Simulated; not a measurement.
## How far is PAW off for YAu?

```yaml
crystal:
  lattice:
    - [3.55900, 0.00000, 0.00000]
    - [0.00000, 3.55900, 0.00000]
    - [0.00000, 0.00000, 3.55900]
  atoms:
    - { symbol: Y, position: [0.50000, 0.50000, 0.50000] }
    - { symbol: Au, position: [0.00000, 0.00000, 0.00000] }
```

Atoms are numbered in the order listed.

The cell is COD entry 1510318, as deposited and not checked against the literature; nothing was relaxed.

Spin–orbit coupling is left out, though it moves levels of the heavy atoms by tenths of an eV or more.

All numbers are computed: DFT, PBE, PAW with the program's default frozen-core files, scalar-relativistic; DFT, PBE, all-electron PAW with datasets made for the crystal, scalar-relativistic; DFT, PBE, all-electron LAPW, scalar-relativistic.

For PAW: a Γ-centred 10×10×10 k mesh, Fermi–Dirac smearing of 0.05 eV, cutoff 420 eV, no spin polarisation. The crystal-made all-electron datasets (AE datasets) take a cutoff of 260 eV at this cell. LAPW targets a basis error of 1 meV/atom. The runs share mesh, smearing and spin set-up. Plane-wave (PAW) pressures include the program's estimate of the Pulay term.

Stress and pressure are positive in compression.

Levels count from the Fermi level.

| quantity | PAW | AE datasets | LAPW |
| --- | --- | --- | --- |
| pressure (GPa) | 3.81 | 3.81 | 3.81 |
| highest filled level at R (eV) | -1.771 | -1.771 | -1.771 |
| lowest empty level at R (eV) | 0.011 | 0.009 | 0.009 |
| highest filled level at M (eV) | -2.769 | -2.769 | -2.769 |
| lowest empty level at M (eV) | 0.220 | 0.220 | 0.220 |
| highest filled level at X (eV) | -0.010 | -0.010 | -0.010 |
| lowest empty level at X (eV) | 1.373 | 1.373 | 1.373 |

Cost: 3 timed runs behind this (inputs of 2 atoms) needed 11 to 33 s of wall time each, on one thread (processor not recorded). Launch command: `dft run input.yaml --threads 1 --pin off --max-ram 2048MiB --backend cpu --events-out ev --progress --plain --runs-dir out`. The program was a development build.
